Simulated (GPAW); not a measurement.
# TaSe2 (R3m) in GPAW: single point with PBE

Aim: the single point of TaSe2 with PBE.

All numbers are computed with GPAW 26.7.0; they aren't measurements. Logs are shortened: lines on timing, memory, paths and dates and some standing lists are left out, and cuts for length are marked. The log counts tension as positive stress, the text compression.

## Step 1: The undisturbed crystal

The structure is trigonal, space group R3m (No. 160). Conventional cell: a = 3.472 Å, b = 3.472 Å, c = 20.218 Å, α = 90.00°, β = 90.00°, γ = 120.00°. Ta (site symmetry 3m) has 6 Se at 2.60 to 2.61 Å as nearest neighbours. Around Se (site symmetry 3m) lie 3 Ta at 2.61 Å. Around Se (site symmetry 3m) lie 3 Ta at 2.60 Å.

Measurements of this composition are mostly on another form, of space group No. 194.

## Step 2: Single point, PBE (atoms moved at random, drawn with an rms of 0.05 Å)

Input file run.py:

```python
from ase.dft.bandgap import bandgap
from ase.io import read, write
from ase.units import GPa
from gpaw import GPAW, PW

atoms = read('POSCAR')

calc = GPAW(mode=PW(600),
            xc='PBE',
            kpts={'size': (9, 9, 9), 'gamma': True},
            occupations={'name': 'fermi-dirac', 'width': 0.05},
            nbands=25,
            convergence={'density': 1e-05, 'energy': 1e-05},
            maxiter=150,
            txt='gpaw.txt')
atoms.calc = calc
energy = atoms.get_potential_energy()
forces = atoms.get_forces()
stress = atoms.get_stress()
calc.write('gs.gpw')
write('result.traj', atoms)
print(f'Energy: {energy:.6f} eV')
print('Forces (eV/A):')
print(forces.round(4))
print('Stress (GPa):', (stress / GPa).round(3))
print('Fermi level:', round(calc.get_fermi_level(), 4), 'eV')
print(f'Gap: {bandgap(calc)[0]:.4f} eV, direct: {bandgap(calc, direct=True)[0]:.4f} eV')
```

Input file POSCAR:

```
TaSe2
1.0
    1.7359040624      1.0022246777      6.7392678700
   -1.7359040624      1.0022246777      6.7392678700
    0.0000000000     -2.0044493554      6.7392678700
Ta Se
1 2
Direct
    1.0090540000      1.0121880000      0.9823390000
    0.5763490000      0.5904940000      0.5887060000
    0.7561910000      0.7533650000      0.7349040000
```

Potentials or basis: GPAW PAW data sets (gpaw-data 1.2.1), pw.

Run with:

```bash
$ OMP_NUM_THREADS=1 python run.py
```

gpaw.txt:

```text
__  _  _
 | _ |_)|_||  |
 |__||  | ||/\| - 26.7.0

Input parameters:
  mode=PW(ecut=600.0),
  convergence={'density': 1e-05, 'energy': 1e-05},
  kpts=MonkhorstPack(size=(9, 9, 9), gamma=True),
  maxiter=150,
  nbands=25,
  occupations=Occupations(name='fermi-dirac', width=0.05),
  xc=XC(name='PBE')

Diagonalizing LCAO Hamiltonian
Converting LCAO to pw mode

       Ta

       Se

       Se

Atoms  # Å, Bohr magnetons
|   | symbol |         x |         y |         z |    initial magnetic moments |
|---|--------|-----------|-----------|-----------|-----------------------------|
| 0 |     Ta | -0.005440 |  0.056690 | 20.241937 | ( 0.0000,  0.0000,  0.0000) |
| 1 |     Se | -0.024554 | -0.010593 | 11.831115 | ( 0.0000,  0.0000,  0.0000) |
| 2 |     Se |  0.004906 |  0.039836 | 15.126017 | ( 0.0000,  0.0000,  0.0000) |

Unit cell  # Å
| periodic |         x |         y |        z |  lengths |    angles |
|----------|-----------|-----------|----------|----------|-----------|
|      yes |  1.735904 |  1.002225 | 6.739268 | 7.031042 | 28.587280 |
|      yes | -1.735904 |  1.002225 | 6.739268 | 7.031042 | 28.587280 |
|      yes |  0.000000 | -2.004449 | 6.739268 | 7.031042 | 28.587280 |

Number of symmetries: 1
Symmetry operations  # r_c * U_cc + t_c -> r_c
|   | kind |            matrix            |
|---|------|------------------------------|
| 0 |  E   |  1, 0, 0,  0, 1, 0,  0, 0, 1 |

BZ-sampling:
  Number of BZ points: 729
  Number of IBZ points: 365

  Monkhorst-Pack size: [9, 9, 9]
  Monkhorst-Pack shift: [0, 0, 0]

K-points  # in reciprocal-cell coordinates
|     |                                coordinates |     weight |
|-----|--------------------------------------------|------------|
|   0 | (  0.00000000,   0.00000000,   0.00000000) | 0.00137174 |
|   1 | (  0.00000000,   0.00000000,   0.11111111) | 0.00274348 |
|   2 | (  0.00000000,   0.00000000,   0.22222222) | 0.00274348 |
|   3 | (  0.00000000,   0.00000000,   0.33333333) | 0.00274348 |
|   4 | (  0.00000000,   0.00000000,   0.44444444) | 0.00274348 |
|   5 | (  0.00000000,   0.11111111,  -0.44444444) | 0.00274348 |
|   6 | (  0.00000000,   0.11111111,  -0.33333333) | 0.00274348 |
|   7 | (  0.00000000,   0.11111111,  -0.22222222) | 0.00274348 |
|   8 | (  0.00000000,   0.11111111,  -0.11111111) | 0.00274348 |
|   9 | (  0.00000000,   0.11111111,   0.00000000) | 0.00274348 |
| ... |                                            |            |
| 364 | (  0.44444444,   0.44444444,   0.44444444) | 0.00274348 |

Plane wave coefficients: 2364
Cutoff: 600.0 eV

Spin-components: 1 (collinear spins)
Bands:           25
Projectors:      16
Spin-degeneracy: 2
Datatype:        complex128

Parallelization:
  kpt:    1
  domain: 1
  band:   1

Density:
  Valence electrons: 25.0
  Components: 1
  Grid points: [40 40 40]
  Charge: 0.0  # |e|

Potential:
  Grid points: [40 40 40]

species:
  Ta:
    name:    Tantalum
    Z:       73.0
    valence: 13
    core:    60
    charge:  0.0  # [|e|]
    compensation charges:
      type: gauss
      rc: 0.42  # [Å]
      lmax: 2
    cutoffs:
      filter: 2.36  # [Å]
      core: 3.45  # [Å]
    projectors
    | kind |    occ | energy [eV] | rcut [Å] |
    |------|--------|-------------|----------|
    |   5s |  2.000 |     -72.790 |    1.365 |
    |   6s |  2.000 |      -5.429 |    1.365 |
    |   5p |  6.000 |     -39.427 |    1.349 |
    |   6p |  0.000 |      -1.396 |    1.349 |
    |   5d |  3.000 |      -3.603 |    1.307 |
    |    d |        |      23.609 |    1.307 |

    Using partial waves for Ta as LCAO basis

  Se:
    name:    Selenium
    Z:       34.0
    valence: 6
    core:    28
    charge:  0.0  # [|e|]
    compensation charges:
      type: gauss
      rc: 0.27  # [Å]
      lmax: 2
    cutoffs:
      filter: 1.77  # [Å]
      core: 2.67  # [Å]
    projectors
    | kind |    occ | energy [eV] | rcut [Å] |
    |------|--------|-------------|----------|
    |   4s |  2.000 |     -17.277 |    0.847 |
    |   4p |  4.000 |      -6.512 |    1.005 |
    |    s |        |       9.935 |    0.847 |
    |    p |        |      20.699 |    1.005 |
    |    d |        |       0.000 |    0.847 |

    Using partial waves for Se as LCAO basis

Reference energy: -556379.505662  # eV

eigensolver:
  PPCG
  Converge bands: occupied
  niter=2

density mixing:
  MSR1-Mixer
  Pratt-step length: 0.05
  Maximum mixing coefficient: 0.75
  Old densities: 10
  SVD Regularization: 0.005
  Good broyden scale: 1.0
  Trust region scale: 1.0
  Backstep threshold: 4.0
  History deletion threshold: 6.0
  Fourier metric: weight=20.0, sigma=0.015

occupation numbers:
  Fermi-Dirac:
    width: 0.0500  # eV

poisson solver:
  ecut: 4800.0  # eV

xc functional:
  name: PBE with 2 nearest neighbor stencil

convergence criteria:
- Maximum integral of absolute [dens]ity change: 1e-05 electrons / valence electron
- Maximum [total energy] change in last 3 cyles: 1e-05 eV / valence electron
- Maximum integral of absolute [eigenst]ate change: 4e-08 eV^2 / valence electron
maximum number of iterations: 150

SCF iterations
|iter     | |      energy | eigst |  dens |
|---------|-|-------------|-------|-------|
|iter:   1| |  -19.572657 | -0.09 |       |
|iter:   2| |  -19.506457 | -2.33 | -1.18 |
|iter:   3| |  -19.307515 | -1.92 | -1.22 |
|iter:   4| |  -19.292081 | -2.65 | -1.62 |
|iter:   5| |  -19.279557 | -3.57 | -1.87 |
|iter:   6| |  -19.279876 | -4.11 | -2.30 |
|iter:   7| |  -19.279908 | -5.37 | -3.15 |
|iter:   8| |  -19.279874c| -6.04 | -3.34 |
|iter:   9| |  -19.279875c| -7.38 | -4.02 |
|iter:  10| |  -19.279875c| -7.52c| -4.54 |
|iter:  11| |  -19.279875c| -8.18c| -5.34c|

Converged in 11 steps
Energy contributions relative to reference atoms: (reference = -556379.505662)

Energy contributions:
  Kinetic:          24.750774
  Coulomb:         -25.581651
  Zero:             -0.263576
  External:          0.000000
  Xc:              -18.174718
  Entropy:          -0.021409
  Spinorbit:         0.000000
  ----------------------------
  Free energy:     -19.290579
  Extrapolated:    -19.279875

dipole moment: (-0.077464, -13.502870, -4.976329)  # |e|*Ang

Fermi level: 6.479
Eigenvalues  # (at kpt = [0.000, 0.000, 0.000])
| band index |      eig [eV] | occ [0-2] |
|------------|---------------|-----------|
|          0 |       -61.484 |     2.000 |
|        ... |               |           |
|          4 |        -7.659 |     2.000 |
|          5 |        -6.219 |     2.000 |
|          6 |         0.672 |     2.000 |
|          7 |         4.368 |     2.000 |
|          8 |         4.447 |     2.000 |
|          9 |         5.330 |     2.000 |
[... 8 lines left out ...]
|         18 |        13.907 |     0.000 |
|         19 |        14.609 |     0.000 |
|        ... |               |           |
|         24 |        19.145 |     0.000 |

No gap
No difference between direct/indirect transitions

Forces  # eV/Ang
|        x |        y |        z |
|----------|----------|----------|
| -0.05924 | -0.55355 | -0.42067 |  # Ta   0
|  0.11677 |  0.39189 | -0.24832 |  # Se   1
| -0.05752 |  0.16167 |  0.66899 |  # Se   2

Stress tensor  # eV/Ang^3
|         x |         y |         z |
|-----------|-----------|-----------|
| -0.012102 | -0.000195 |  0.004001 |
| -0.000195 | -0.005106 |  0.005412 |
|  0.004001 |  0.005412 | -0.024083 |

# Writing to gs.gpw (mode='')
```

It took 16 min on 1 thread of Arm Neoverse V2, shared host; peak memory 0.75 GiB.

What came out:

| Property | Result |
| --- | --- |
| Free energy | -19.2906 eV |
| Pressure | 2.2 GPa |
| Largest force | 0.698 eV/Å |
| Band gap on the k mesh | none (metal or under the smearing width) |

Forces in eV/Å, atoms in the order of the input:
```
Ta  -0.059 -0.554 -0.421
Se   0.117  0.392 -0.248
Se  -0.058  0.162  0.669
```

Levels at points of the mesh, in eV from the Fermi level:
```tsv
k point	band 11	band 12	band 13	band 14	band 15	band 16
(0.00, 0.00, 0.00)	-0.83	-0.47	0.48	2.90	3.26	3.35
```

Caveat: the program warned that so skewed a cell can give wrong results. Spin-orbit coupling is left out, which matters for the levels of Ta.
